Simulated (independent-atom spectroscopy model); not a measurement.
Line intensities are computed for a thin foil, without absorption or detector efficiency. Only a fixed set of main lines is modelled (Kα, Kβ; from Sc Lℓ, Lη, Lα, Lβ1-4,6,15, Lγ1-3; from Gd Mα and Mβ, which are rough), and Siegbahn partners within 80 eV are merged at their weighted mean. Lines under 0.5 % are left out. Conditions: 60 keV beam, spectrum up to 20 keV.

Task: Which composition gives this spectrum?

| energy (keV) | relative intensity |
| --- | --- |
| 1.709 | 100.0 |
| 1.766 | 31.2 |
| 3.045 | 0.64 |
| 3.443 | 17.2 |
| 3.663 | 7.2 |
| 3.734 | 3.0 |
| 3.905 | 2.0 |
| 4.132 | 0.87 |
| 4.376 | 0.59 |
| 7.173 | 1.9 |
| 8.140 | 41.2 |
| 9.213 | 3.1 |
| 9.343 | 16.7 |
| 9.488 | 3.9 |
| 9.651 | 7.2 |
| 10.895 | 3.1 |
| 11.251 | 1.8 |

In this model the signal per atom, relative to the largest, is 1.00 for the peak at 1.709, 0.516 for the peak at 3.443.

A. TaSn₂
B. Ta₃Sn
C. Ta₃Sn₂
D. Ta₂Sn

Result: B. Assignments: 1.709 Ta Mα1,2, 1.766 Ta Mβ, 3.045 Sn Lℓ, 3.443 Sn Lα1,2, 3.663 Sn Lβ1, 3.734 Sn Lβ3,4, 3.905 Sn Lβ2,15, 4.132 Sn Lγ1, 4.376 Sn Lγ2,3, 7.173 Ta Lℓ, 8.140 Ta Lα1,2, 9.213 Ta Lβ4, 9.343 Ta Lβ1, 9.488 Ta Lβ3, 9.651 Ta Lβ2,15, 10.895 Ta Lγ1, 11.251 Ta Lγ2,3. Intensity over signal per atom gives Ta 100.0/1.00 ≈ 100, Sn 17.2/0.516 ≈ 33, in the ratio 3 : 1.
